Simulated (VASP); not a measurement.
The system is ZnNi.

```xyz
2
Lattice="2.8907 0.0000 0.0000 0.0000 2.8907 0.0000 0.0000 0.0000 2.8907" Properties=species:S:1:pos:R:3 pbc="T T T"
Zn    1.4454    1.4454    1.4454
Ni    0.0000    0.0000    0.0000
```

- Program: VASP 6.6.1
- Task: relaxation of cell and atoms
- Functional: PBE
- Dispersion: D3(BJ)
- Potentials or basis: VASP PAW PBE potentials, release 64 (Zn, Ni)
- Cutoff: 600 eV
- k mesh: 14 × 14 × 14
- Occupations: gaussian, width 0.1 eV
- Spin: no spin polarisation

At the start: pressure -5.8 GPa; volume 12.08 Å³/atom.

**Question.** Where does the relaxation end?

**Answer.** Over 5 steps the energy falls by 8.8 meV/atom and the volume is 11.63 Å³/atom (-3.7 %); space group Pm-3m (No. 221, to 0.05 Å).

The path:
| step | energy change (eV) | largest force (eV/Å) | pressure (GPa) | volume (Å³) |
| --- | --- | --- | --- | --- |
| 1 | 0.0000 | 0.0000 | -5.84 | 24.16 |
| 2 | -0.0097 | 0.0000 | 4.31 | 22.65 |
| 3 | -0.0175 | 0.0000 | 0.09 | 23.23 |
| 4 | -0.0175 | 0.0000 | -0.08 | 23.25 |
| 5 | -0.0175 | 0.0000 | -0.01 | 23.25 |

Final structure:
```
CELL_PARAMETERS angstrom
2.85416 0.00000 0.00000
0.00000 2.85416 0.00000
0.00000 0.00000 2.85416
ATOMIC_POSITIONS crystal
Zn 0.50000 0.50000 0.50000
Ni 0.00000 0.00000 0.00000
```

Caveat: pairwise dispersion overbinds metals, which lowers pressure and volume.

The PBE+D3(BJ) cell relaxation behind this (2 atoms in its input) took 76 s (wall time) on one MPI rank of Intel Xeon Platinum 8259CL (Skylake/Cascade Lake). Launch command: `mpirun -np 1 vasp_std > vasp.out`. The host was shared, so the time is rough.
